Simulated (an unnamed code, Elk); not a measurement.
How settings move the results for Re

```yaml
crystal:
  lattice:
    - [0.00000, 1.97500, 1.97500]
    - [1.97500, 0.00000, 1.97500]
    - [1.97500, 1.97500, 0.00000]
  atoms:
    - { symbol: Re, position: [0.00000, 0.00000, 0.00000] }
```

The conventional cell has a = 3.950 Å, b = 3.950 Å, c = 3.950 Å, α = 90.00°, β = 90.00°, γ = 90.00°. Around Re (atom 1) lie 12 Re at 2.79 Å.

The geometry is COD entry 1534939, unchecked; take it as a test cell.

No spin–orbit coupling, which matters for the heavy atoms here.

Sphere radii of the base run: Re 2.43 bohr.

The calculation used DFT, PBE, all-electron APW+lo, Dirac cores, scalar-relativistic bands (Elk 11.2.3 with local patches).

Sampling and basis: a Γ-centred 12×12×12 k mesh, Fermi–Dirac smearing of 0.0816 eV, R·Kmax = 8 on the mean sphere radius, lmax = 10, no spin polarisation; the unnamed code's LAPW agrees with Elk's plain run of this crystal in finding no gap (where the two part, Elk's levels and gaps are left out). One setting is then changed at a time. Where lmaxapw falls under 7, lmaxo is cut to it too; an energy that falls with a smaller angular cutoff is a truncation error, not a better state.

```tsv
lmaxapw	free energy less the base's (meV/atom)	Re 1s below the Fermi level (eV)	charge in the sphere of Re (e)	loops	basis size at Γ
10 (base)	0.0	71559.55	72.892	17	98
5	-129	71559.54	72.890	17	98
6	-52.1	71559.55	72.895	17	98
8	-9.0	71559.55	72.893	17	98
12	0.5	71559.55	72.892	17	98
```

Wall times: unnamed code, 32 s, on one thread. Time covers all that its run computed. Some hosts were shared, so the times are rough. The unnamed code was a development build.
